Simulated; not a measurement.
Input and command of a calculation (plane waves; scalar-relativistic PAW potentials unless the input names others):

```yaml
crystal:
  lattice:
    - [0.0, 2.72185119, 2.72185119]
    - [2.72185119, 0.0, 2.72185119]
    - [2.72185119, 2.72185119, 0.0]
  atoms:
    - { symbol: Si, position: [0.75, 0.75, 0.75] }
    - { symbol: Si, position: [0.5, 0.5, 0.5] }
basis:
  ecutwfc: 420
kpoints:
  mp_grid: { grid: [8, 8, 8] }
hamiltonian:
  xc: pbe
scf:
  occupations: { method: gaussian, width: 0.02 }
  max_iter: 100
output:
  forces: true
  eigenvalues: true
  stress: true
relax:
  adjacent_minimum: "off"
  f_tol: 1.0e-09
  max_steps: 30
  cell: { stress_tol: 0.05 }
```

```bash
dft run input.yaml --threads 4 --pin off --max-ram 8192MiB --backend cpu --events-out ev --progress --plain --runs-dir out
```

Abridged log:
```
The last accepted step is kept in <dir> (removed where the run ends without a failure and the disk answers)
Pseudopotentials: kind: paw
Pseudopotential: Si, paw, valence charge 4, recommended cutoff 420 eV (normal)
Functional definition: PBE
Crystal: 2 atoms, lattice volume = 40.330 Å³
Basis set: ecut = 420 eV, 749 PW (Γ), exchange–correlation on 54×54×54 points (8 copies of the dense FFT grid, shifted against one another)
Bands: 8, of which v1, the nominal top of the filled ones, is band 4 counted from 1 (3 counted from 0)
Symmetry: 48 space group operations
Space group: Fd-3m (ITA 227), of the structure as read, at distance tolerance 3.4e-5 Å
k-points: 29 of 512
Initial density: superposition of atomic densities (neutral atoms: chi_scale 0, normalization atom), corrected by the library's trained network
Initial wavefunctions: pseudopotential atomic-orbital guess
Functional: x = pbe(κ = 0.804, μ = 0.21951497), c = pbe(β = 0.06672455)
SCF iter   1: F=—  HF=-1271.613621 eV  |F-HF|=—  |Δ(HF+E_count)|=         —  Δρ=1.14e-3  dr2=2.88e-4  ethr=1.77e-3  ⟨swp⟩=6.2  Hψ=2108  notcnv=0
SCF iter   2: F=—  HF=-1271.613993 eV  |F-HF|=—  |Δ(HF+E_count)|=   3.71e-4  Δρ=4.77e-4  dr2=4.71e-5  ethr=3.60e-6  ⟨swp⟩=2.1  Hψ=603  notcnv=0
SCF iter   3: F=—  HF=-1271.614035 eV  |F-HF|=—  |Δ(HF+E_count)|=   4.24e-5  Δρ=9.18e-5  dr2=2.16e-6  ethr=5.89e-7  ⟨swp⟩=2.1  Hψ=349  notcnv=0
SCF iter   4: F=—  HF=-1271.614036 eV  |F-HF|=—  |Δ(HF+E_count)|=   1.30e-6  Δρ=1.99e-5  dr2=1.20e-7  ethr=2.70e-8  ⟨swp⟩=2.0  Hψ=348  notcnv=0
SCF iter   5: F=-1271.614036 eV  HF=-1271.614036 eV  |F-HF|=8.12e-10  |Δ(HF+E_count)|=   2.68e-8  Δρ=2.52e-6  dr2=1.16e-9  ethr=1.50e-9  ⟨swp⟩=2.0  Hψ=348  notcnv=0
SCF iter   6: F=-1271.614036 eV  HF=-1271.614036 eV  |F-HF|=4.55e-12  |Δ(HF+E_count)|=  7.71e-10  Δρ=3.11e-7  dr2=2.45e-11  ethr=1.45e-11  ⟨swp⟩=1.1  Hψ=710  notcnv=0
SCF 1 converged in 6 iterations: F = -1271.614036 eV  dr2 = 2.45e-11
relax step   1: F+E_penalty+E_count = -1271.61403627 eV  Δ(F+E_penalty+E_count) = +0.000e0 eV  max|allowed force component| = 1.388e-17 eV/Å  Δτ_max = 0.0000 Å  P = +1.343 GPa  Ω = 40.330 Å³  (6 SCF iters, dr2 threshold 1.00e-7 eV, accepted)
Crystal: 2 atoms, lattice volume = 40.778 Å³
Basis set: ecut = 420 eV, 821 PW (Γ), exchange–correlation on 54×54×54 points (8 copies of the dense FFT grid, shifted against one another)
Initial density: handed on by an earlier stage of this run
Initial wavefunctions: those handed on with the density
SCF iter   1: F=—  HF=-1271.616352 eV  |F-HF|=—  |Δ(HF+E_count)|=         —  Δρ=6.30e-4  dr2=2.28e-4  ethr=2.76e-6  ⟨swp⟩=2.7  Hψ=2163  notcnv=0
SCF iter   2: F=—  HF=-1271.616294 eV  |F-HF|=—  |Δ(HF+E_count)|=   5.77e-5  Δρ=2.52e-4  dr2=3.25e-5  ethr=2.76e-6  ⟨swp⟩=1.3  Hψ=254  notcnv=0
   ...
SCF iter   4: F=-1271.616284 eV  HF=-1271.616284 eV  |F-HF|=5.56e-9  |Δ(HF+E_count)|=   2.34e-7  Δρ=2.83e-6  dr2=2.48e-9  ethr=2.50e-9  ⟨swp⟩=5.0  Hψ=1232  notcnv=0
SCF 2 converged in 4 iterations: F = -1271.616284 eV  dr2 = 2.48e-9
relax step   2: F+E_penalty+E_count = -1271.61628412 eV  Δ(F+E_penalty+E_count) = -2.248e-3 eV  max|allowed force component| = 6.245e-17 eV/Å  Δτ_max = 0.0000 Å  P = +0.318 GPa  Ω = 40.778 Å³  energy of the carried Pulay correction = -6.220e-5 eV  (4 SCF iters, dr2 threshold 2.00e-7 eV, accepted)
Crystal: 2 atoms, lattice volume = 40.919 Å³
SCF iter   1: F=—  HF=-1271.616418 eV  |F-HF|=—  |Δ(HF+E_count)|=         —  Δρ=1.95e-4  dr2=2.21e-5  ethr=2.67e-7  ⟨swp⟩=2.2  Hψ=2113  notcnv=0
SCF iter   2: F=—  HF=-1271.616408 eV  |F-HF|=—  |Δ(HF+E_count)|=   9.73e-6  Δρ=7.88e-5  dr2=3.20e-6  ethr=2.67e-7  ⟨swp⟩=1.3  Hψ=254  notcnv=0
SCF iter   3: F=-1271.616408 eV  HF=-1271.616408 eV  |F-HF|=2.12e-8  |Δ(HF+E_count)|=   5.00e-7  Δρ=8.73e-6  dr2=2.27e-8  ethr=2.50e-9  ⟨swp⟩=3.2  Hψ=1007  notcnv=0
SCF 3 converged in 3 iterations: F = -1271.616408 eV  dr2 = 2.27e-8
relax step   3: F+E_penalty+E_count = -1271.61640766 eV  Δ(F+E_penalty+E_count) = -1.235e-4 eV  max|allowed force component| = 9.252e-17 eV/Å  Δτ_max = 0.0000 Å  P = +0.007 GPa  Ω = 40.919 Å³  energy of the carried Pulay correction = -8.164e-5 eV  (3 SCF iters, dr2 threshold 2.00e-7 eV, accepted)
Initial wavefunctions: pseudopotential atomic-orbital guess (no wavefunctions were taken with the density)
SCF iter   1: F=—  HF=-1271.616504 eV  |F-HF|=—  |Δ(HF+E_count)|=         —  Δρ=1.30e-5  dr2=2.64e-8  ethr=1.03e-7  ⟨swp⟩=3.0  Hψ=2827  notcnv=0
SCF iter   2: F=—  HF=-1271.616497 eV  |F-HF|=—  |Δ(HF+E_count)|=   7.05e-6  Δρ=6.67e-6  dr2=7.32e-9  ethr=3.30e-10  ⟨swp⟩=2.5  Hψ=352  notcnv=0
SCF iter   3: F=—  HF=-1271.616497 eV  |F-HF|=—  |Δ(HF+E_count)|=   4.26e-8  Δρ=4.50e-7  dr2=5.18e-11  ethr=9.16e-11  ⟨swp⟩=2.0  Hψ=347  notcnv=0
SCF iter   4: F=-1271.616497 eV  HF=-1271.616497 eV  |F-HF|=8.64e-12  |Δ(HF+E_count)|=  3.68e-11  Δρ=1.52e-7  dr2=3.65e-12  ethr=1.00e-12  ⟨swp⟩=5.9  Hψ=918  notcnv=0
SCF 4 converged in 4 iterations: F = -1271.616497 eV  dr2 = 3.65e-12
SCF converged after 4 iterations
Free energy (F): -1271.616497 eV
Harris-Foulkes:  -1271.616497 eV  (|F-HF|=8.64e-12)
Internal energy: -1271.616497 eV  (E = F + TS)
E sigma→0 (E₀):  -1271.616497 eV
Fermi energy:    6.329239 eV
--- Forces (eV/Å), atoms counted from 1 ---
  atom   1  Si     0.00000000     0.00000000     0.00000000
  atom   2  Si     0.00000000     0.00000000     0.00000000
--- Stress (GPa, compression-positive) ---
        0.011541       0.000000       0.000000
        0.000000       0.011541       0.000000
        0.000000       0.000000       0.011541
  P = ⅓ Tr σ = 0.0115 GPa (0.115 kbar)
--- Relaxed structure (3 steps of the walk, 3 accepted, 1 SCFs on fresh bases) ---
  F+E_penalty+E_count = -1271.61649663 eV   max|allowed force component| = 2.776e-17 eV/Å   (the final SCF, on the basis selected at the relaxed cell)
  cell:  # Å, volume = 40.9189 Å³
    - [0.0, 2.73504688, 2.73504688]
    - [2.73504688, 0.0, 2.73504688]
    - [2.73504688, 2.73504688, 0.0]
  atoms:
    - { symbol: Si, position: [0.74999999, 0.74999999, 0.74999999] }
    - { symbol: Si, position: [0.5, 0.5, 0.5] }
```

One setting here is needlessly strict: a force tolerance far tighter than needed, met here only because symmetry leaves no force on the atoms (relax.f_tol: 0.005 → 1e-09). It leaves the result as it was and can only cost iterations: the run converged in 17 SCF iterations over all its steps (reference: 17) with an energy at zero smearing within 0.01 meV/atom of the reference's, a relaxed volume of 20.46 Å³/atom, pressure 0.01 GPa, largest force 0.000 eV/Å, gap on the mesh 0.65 eV. A reference run from the same start on usual settings converged, and the end of its own relaxation has a relaxed volume of 20.46 Å³/atom, pressure 0.01 GPa, largest force 0.000 eV/Å, gap on the mesh 0.65 eV.

Time: 3.7 s on 4 threads of Intel(R) Xeon(R) Processor @ 2.10GHz (Emerald Rapids) (shared host), peak memory 0.31 GiB.